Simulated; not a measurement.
Gradients around a point defect in SiC with Nb replacing C

Defect: Nb replacing C, cell charge +1, 48 atoms; a supercell of SiC (wurtzite type, P6_3mc) built from a COD entry, with the ions relaxed around the defect (PBE).

```xyz
48
Lattice="6.1520 0.0000 0.0000 -4.6140 7.9917 0.0000 0.0000 0.0000 10.0960" Properties=species:S:1:pos:R:3 pbc="T T T"
Si   -0.0113    1.7965   -1.1227
Si   -0.0002    1.7780    5.0668
Si   -1.5447    4.4393    0.0800
Si   -1.5542    4.4510    5.0976
Si   -3.0849    7.1095    0.0870
Si   -3.0711    7.0828    5.1041
Si    3.0728    1.7930    0.0834
Si    3.0763    1.7895    5.0937
Si    1.5425    4.4402    0.0868
Si    1.5609    4.4581    5.0985
Si    0.0009    7.0969    0.0857
Si   -0.0048    7.0700    5.1070
Si    1.5751    0.8510    2.6553
Si    1.6473    0.8145    7.5614
Si    0.0358    3.6461    2.6516
Si    0.0015    3.7250    7.5502
Si   -1.5522    6.1853    2.5896
Si   -1.5513    6.1998    7.6661
Si    4.5776    0.7927    2.6601
Si    4.4941    0.8006    7.5563
Si    3.0864    3.5523    2.5782
Si    3.0739    3.5622    7.6606
Si    1.5526    6.2328    2.5865
Si    1.5470    6.2252    7.6644
Nb   -0.0286    1.7865    1.1016
C    -0.0031    1.7798    7.0870
C    -1.5456    4.4372    1.9643
C    -1.5755    4.4553    6.9864
C    -3.0595    7.0897    1.9725
C    -3.0708    7.0742    6.9952
C     3.0958    1.7827    1.9671
C     3.0731    1.8068    6.9766
C     1.5820    4.4878    1.9739
C     1.5755    4.4704    6.9889
C    -0.0272    7.0327    1.9755
C    -0.0088    7.0526    6.9970
C     1.5489    0.8768    4.5457
C     1.5580    0.8829    9.4903
C     0.0055    3.5731    4.5493
C     0.0000    3.6122    9.4642
C    -1.5416    6.2107    4.4788
C    -1.5472    6.2158    9.5439
C     4.6031    0.8671    4.5507
C     4.5735    0.8670    9.4757
C     3.0789    3.5500    4.4739
C     3.0736    3.5539    9.5396
C     1.5415    6.2225    4.4813
C     1.5404    6.2205    9.5438
```

Sites (sets of like atoms) are named by element and the number of their first atom in this list.

The defect sits at fractional position (0.1630, 0.2236, 0.1091).

Method: Kohn–Sham DFT, PBE, plane waves and PAW, scalar-relativistic, 420 eV cutoff, Γ-centred 4×3×2 k-points, Fermi–Dirac smearing 0.01 eV, cell charge +1.

Conventions: |V_zz| ≥ |V_yy| ≥ |V_xx|, η = (V_xx − V_yy)/V_zz, C_Q = eQV_zz/h.

Moments used: Q(93Nb) = -320.0 mb. A dash for C_Q marks nuclei without such a moment.

The last gradient column comes from a run on the pure host: its own cell of 4 atoms at the same lattice, PBE, 12×12×7 k-points, ions relaxed with PBE. Small differences can come from the two k-meshes. Its pressure is 3 GPa.

(1) List the sites by distance from the defect with their parameters.

Results:

(1) The run is not spin-polarised.

| site | atoms alike | distance (Å) | V_zz (10²¹ V/m²) | η | C_Q (MHz) | V_zz (η) in the pure host |
| --- | --- | --- | --- | --- | --- | --- |
| Nb | 1 | 0.00 | -27.9 | 0.28 | 216 | C 0.20 (0.00) |
| Si1 | 1 | 2.22 | -2.00 | 0.41 | – | 0.34 (0.00) |
| Si19 | 1 | 2.41 | -4.09 | 0.51 | – | 0.34 (0.00) |
| Si13 | 1 | 2.42 | -3.86 | 0.44 | – | 0.34 (0.00) |
| Si15 | 1 | 2.42 | -4.19 | 0.23 | – | 0.34 (0.00) |
| C44 | 1 | 2.49 | 0.83 | 0.82 | – | 0.20 (0.00) |
| Si2 | 1 | 3.97 | 6.32 | 0.04 | – | 0.34 (0.00) |
| Si16 | 1 | 4.13 | -4.98 | 0.89 | – | 0.34 (0.00) |
| C41 | 1 | 5.77 | 0.067 | 0.97 | – | 0.20 (0.00) |
| Si18 | 1 | 5.85 | -1.02 | 0.12 | – | 0.34 (0.00) |

The nearest sites are listed, then the nearest (where missing) and the farthest of each element, and those where the tensor moves most: 10 of 48 sites, with |V_zz| up to 4.41 on the others.

Against the pure host, among the host's own atoms, the gradient tensor moves most on Si2 at 3.97 Å, by 5.98 along its most changed direction (V_zz from 0.34 to 6.32); on Si18, the farthest listed (5.85 Å), it moves by 1.34. On Si19, Si13, Si15 and Si16 the largest value lies along another axis than in the host, so the two V_zz can't be compared directly. On Si1 and Si18 the defect's part outweighs the host's, and V_zz turns sign along the same axis.

The impurity has 4 Si at 2.22–2.42 Å, 3 C at 2.49–2.52 Å. It stands 0.8 Å off the host's site.

The defect repeats with the cell of 48 atoms, so it feels its images. C41 and Si18 lie about as near to a second image as to the first, so V_zz and η there (zeros too) aren't those beside a lone defect. The shape of the repeated cell lowers the symmetry of the defect's site from 3m to 1, so η and the spread among like neighbours partly reflect the cell. The gap on the mesh is only 0.12 eV, so the electronic state itself may be unsound. A uniform background compensates the cell's charge. Without spin–orbit coupling (the program notes it for Nb) the gradients can shift by some per cent, and by up to a factor of two as the program warns. With a gap of 0.1 eV on this mesh, small gradients can still move by 0.1 × 10²¹ V/m² or more as the k-mesh gets denser. The cell keeps the host's lattice, and with the defect in it the PBE pressure is 11 GPa (in a charged cell this depends on the convention for the mean potential). Where η is near 1 the sign of V_zz means little.

The relaxation (15 steps) took 26 min of wall time (26 min of CPU time) and 1.4 GiB at its peak, on 1 thread of Arm Neoverse V1 (aarch64; 8 cores open to the job, memory cap 3.0 GiB, no GPU), a shared host with a load of 0.2 a core.
